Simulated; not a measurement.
Crystal: Ni.

```xyz
1
Lattice="0.0000 1.7376 1.7376 1.7376 0.0000 1.7376 1.7376 1.7376 0.0000" Properties=species:S:1:pos:R:3 pbc="T T T"
Ni    0.0000    0.0000    0.0000
```

Base run:

| Quantity | Value |
| --- | --- |
| Program | unnamed code |
| Functional | r2SCAN |
| Potentials or basis | all-electron LAPW, scalar-relativistic |
| Cutoff | 320 eV (chosen from the basis error) |
| Basis error allowed | 0.001 eV/atom |
| k mesh | 13 × 13 × 13 |
| Occupations | fermi-dirac, width 0.05 eV |
| Spin | collinear spin, ferromagnetic start |
| Starting moments | [1.0] μB |

Its results: pressure 0.2 GPa; net moment 0.71 μB per cell; site moments Ni +0.76 μB.

Question: The run is repeated on the same cell with these changes: functional from r2SCAN to PBE. What comes out?

Answer: Pressure 8.1 GPa; net moment 0.63 μB per cell; site moments Ni +0.65 μB.

Wall times: PBE band structure, 9.5 s on 2 threads of Arm Neoverse V2; r2SCAN band structure, 26 s on 2 threads of Arm Neoverse V1. Each time covers all that its run computed. The hosts were shared with other jobs. The program was a development build.
